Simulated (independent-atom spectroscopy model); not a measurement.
Line intensities are computed for a thin foil, without absorption or detector efficiency. Only a fixed set of main lines is modelled (Kα, Kβ; from Sc Lℓ, Lη, Lα, Lβ1-4,6,15, Lγ1-3; from Gd Mα and Mβ, which are rough), and Siegbahn partners within 80 eV are merged at their weighted mean. Lines under 0.5 % are left out. Conditions: 200 keV beam, spectrum up to 10 keV.

Q: Which composition gives this spectrum?

```
energy (keV)  relative intensity
       1.902                 2.2
       1.996                0.65
       2.166                58.4
       2.257                21.0
       2.307               100.0
       2.329                 4.8
       2.367                 1.4
       2.462                0.52
       2.464                 6.2
       2.664                0.71
       3.045                 2.0
       3.272                0.64
       3.443                52.6
       3.663                22.2
       3.734                 9.3
       3.905                 6.2
       4.132                 2.7
       4.376                 1.8
```

In this model the signal per atom, relative to the largest, is 1.00 for the peak at 2.166, 0.856 for the peak at 2.307, 0.900 for the peak at 3.443.

A. Nb₂SnS
B. NbSnS₂
C. Nb₃SnS₆
D. Nb₆SnS₈

A: B. Assignments: 1.902 Nb Lℓ, 1.996 Nb Lη, 2.166 Nb Lα1,2, 2.257 Nb Lβ1, 2.307 S Kα1,2, 2.329 Nb Lβ3,4, 2.367 Nb Lβ2,15, 2.462 Nb Lγ1, 2.464 S Kβ1,3, 2.664 Nb Lγ2,3, 3.045 Sn Lℓ, 3.272 Sn Lη, 3.443 Sn Lα1,2, 3.663 Sn Lβ1, 3.734 Sn Lβ3,4, 3.905 Sn Lβ2,15, 4.132 Sn Lγ1, 4.376 Sn Lγ2,3. Intensity over signal per atom gives Nb 58.4/1.00 ≈ 58, S 100.0/0.856 ≈ 120, Sn 52.6/0.900 ≈ 58, in the ratio 1 : 2 : 1.
